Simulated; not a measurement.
A 5-atom cell of KO3I (R3m) from a materials database, relaxed with r2SCAN, was run in a plane-wave code under altered settings. All numbers are computed, without spin polarisation but where a row says otherwise.

```xyz
5
Lattice="3.1197 1.8011 2.6493 -3.1197 1.8011 2.6493 0.0000 -3.6023 2.6493" Properties=species:S:1:pos:R:3 pbc="T T T"
K     0.0000    0.0000    3.9908
I     0.0000    0.0000    0.0501
O     1.7308    0.9993    1.8408
O     0.0000   -1.9986    1.8408
O    -1.7308    0.9993    1.8408
```

The base run's other keys:
```yaml
kpoints:
  mp_grid: { grid: [4, 4, 4] }
hamiltonian:
  xc: hse06
scf:
  occupations: { method: fixed }
  n_extra_bands: 5
```

It takes 17 iterations with 1767 plane waves at 420 eV and 13 k points, and leaves a mean stress of -0.87 GPa. The gap over this mesh is 3.639 eV. It ran on 4 threads of Arm Neoverse N1 (shared host).

Outcomes, with energy and stress as changes against the base:
```tsv
setting	outcome	ΔF (meV/atom)	Δ mean stress (GPa)	gap on the mesh (eV)	iterations	wall time
PBE hybrid, exx coeff 0.2, omega 0.2078 1/Å	converged	–	+0.9	3.420	16	37 s
scf.exx.max_outer_iter: 2	not converged	–	–	–	19	19 s
basis.ecutwfc: 500	converged	-2.5	0.0	3.639	15	49 s
```
A dash marks a value that wasn't obtained or can't be compared. Stress is positive in compression. The base took 38 s.

- PBE hybrid, exx coeff 0.2, omega 0.2078 1/Å. That is 20 % exact exchange, screened with ω = 0.2078 1/Å, against HSE06's 25 % screened at 0.208 1/Å. The mean stress moves by +0.9 GPa and the gap on the mesh by -0.219 eV (to 3.420). Totals of different functionals aren't comparable.
- scf.exx.max_outer_iter: 2. The run did not converge. It stopped after 19 iterations; the base needs 17. Nothing that it printed is a property of the solid. Error: did not converge after 2 iterations: force_stationarity_tail = 2.58e-3 eV/Å (threshold 1.00e-3 eV/Å); what the largest force component was estimated still to have to move (the value above […]
- basis.ecutwfc: 500. 2229 plane waves in place of 1767. The free energy moves by -2.5 meV an atom, the mean stress by 0.0 GPa and the gap on the mesh by 0.000 eV (to 3.639). The base cutoff was converged to that degree.

Spin-orbit coupling is left out, which matters wherever the heavy atoms make up the band edges.

The stress of a hybrid is loosely converged in these runs.

The meshes of the hybrids are coarse, so their gaps aren't converged to the digits shown.
